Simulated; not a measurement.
A run of the program is set up as follows.

Contents of input.yaml:

```yaml
crystal:
  lattice:
    - [3.187, 0.0, 0.0]
    - [0.0, 3.187, 0.0]
    - [0.0, 0.0, 3.187]
  atoms:
    - { symbol: Ta, position: [0.5, 0.5, 0.5] }
    - { symbol: Ru, position: [0.0, 0.0, 0.0] }
kpoints:
  mp_grid: { grid: [8, 8, 8] }
  band_path:
    path:
      - [0.0, 0.0, 0.0]
      - [0.0, 0.5, 0.0]
      - [0.5, 0.5, 0.0]
      - [0.0, 0.0, 0.0]
      - [0.5, 0.5, 0.5]
      - [0.0, 0.5, 0.0]
    npoints: 10
scf:
  occupations: { method: fermi_dirac, width: 0.05 }
hamiltonian:
  xc: pbesol
  pseudopotentials: { kind: all_electron, lapw: { basis_error: 0.001 } }
output:
  forces: true
  stress: true
  eigenvalues: true
```

Potentials or basis: all-electron LAPW, scalar-relativistic.

The run is started by

```console
$ dft run input.yaml --threads 1 --pin off --max-ram 3072MiB --backend cpu --events-out ev --progress --plain --runs-dir out
```

**Question.** Predict the band gap along the path.

**Answer.** None (metal or under the smearing width).

**Question.** Predict the pressure.

**Answer.** -10.6 GPa.

Levels at the corners of the path, in eV from the Fermi level:
| point | band 30 | band 31 | band 32 | band 33 | band 34 | band 35 | band 36 | band 37 | band 38 | band 39 |
| --- | --- | --- | --- | --- | --- | --- | --- | --- | --- | --- |
| Γ | -5.81 | -5.81 | -2.33 | -2.33 | -2.33 | 0.98 | 0.98 | 3.99 | 3.99 | 3.99 |
| X | -4.68 | -3.80 | -2.33 | -2.33 | -2.33 | -1.35 | -0.04 | -0.04 | 0.78 | 2.25 |
| M | -5.87 | -4.01 | -4.01 | -0.35 | 0.08 | 0.49 | 0.49 | 1.59 | 4.01 | 4.27 |
| Γ | -5.81 | -5.81 | -2.33 | -2.33 | -2.33 | 0.98 | 0.98 | 3.99 | 3.99 | 3.99 |
| R | -3.71 | -3.71 | -2.93 | -2.93 | -2.93 | -0.27 | -0.27 | 4.19 | 4.19 | 6.86 |
| X | -4.68 | -3.80 | -2.33 | -2.33 | -2.33 | -1.35 | -0.04 | -0.04 | 0.78 | 2.25 |

Caveat: spin-orbit coupling is left out, which moves the levels of the heavy elements.

Run time: the PBEsol band structure behind this (2 atoms in its input) took 43 s on one thread of Intel Xeon at 2.5 GHz (Skylake/Cascade Lake), with a peak memory of 0.38 GiB. The host was shared, so the time is rough. The program was a development build.
